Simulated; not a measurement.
# Relaxation of FeNi

The calculation used an electronic-structure code, DFT PBE, scalar-relativistic, plane waves, PAW. (420 eV cutoff, 16×16×12 k-mesh, Gaussian smearing of 0.10 eV, collinear spin)

What was changed: relaxed at 12 GPa.

Other phases may be more stable at this pressure.

Input:

```yaml
crystal:
  lattice:
    - [2.4659554389, 0.0, 0.0]
    - [0.0, 2.4659554389, 0.0]
    - [0.0, 0.0, 3.5139440949]
  atoms:
    - { symbol: Fe, position: [0.0, 0.0, 0.0], spin: 2.89 }
    - { symbol: Ni, position: [0.5, 0.5, 0.5], spin: 0.75 }
basis:
  ecutwfc: 420
kpoints:
  mp_grid: { grid: [16, 16, 12] }
hamiltonian:
  xc: pbe
scf:
  occupations: { method: gaussian, width: 0.1 }
output:
  forces: true
  stress: true
  eigenvalues: true
  populations: true
magnetization:
  spin_polarized: true
relax:
  adjacent_minimum: "off"
  f_tol: 0.008
  max_steps: 50
  cell: { stress_tol: 0.08, p_target: 12.0 }
```

F is the free energy. Steps run on the plane waves of an earlier cell, but the last one, and at times one on the way, on a freshly chosen basis, so a repeated geometry can differ a little in energy. The relaxation lowers the enthalpy F + PV at the target pressure, so F itself can rise.

Steps:

```csv
step,F − F(1) (eV),largest force component (eV/Å),V (Å³/atom),P (GPa)
1,0.0000,0.000,10.684,12.01
2,-0.0002,0.000,10.684,11.97
3,0.0011,0.000,10.675,12.09
4,0.0001,0.000,10.682,11.95
5,0.0001,0.000,10.682,11.95
```

Relaxed structure:

```yaml
crystal:
  lattice:
    - [2.46106, 0.00000, 0.00000]
    - [0.00000, 2.46106, 0.00000]
    - [0.00000, 0.00000, 3.52720]
  atoms:
    - { symbol: Fe, position: [0.00000, 0.00000, 0.00000] }
    - { symbol: Ni, position: [0.50000, 0.50000, 0.50000] }
```

It takes space group P4/mmm (No. 123, tetragonal). The conventional cell has a = 2.461 Å, b = 2.461 Å, c = 3.527 Å, α = 90.00°, β = 90.00°, γ = 90.00°. Around Fe (site symmetry 4/mmm) lie 4 Fe at 2.46 Å and 8 Ni at 2.48 Å. Ni (site symmetry 4/mmm) has 4 Ni at 2.46 Å and 8 Fe at 2.48 Å as nearest neighbours.

The run converged. The run took of the order of 2.4 core-minutes.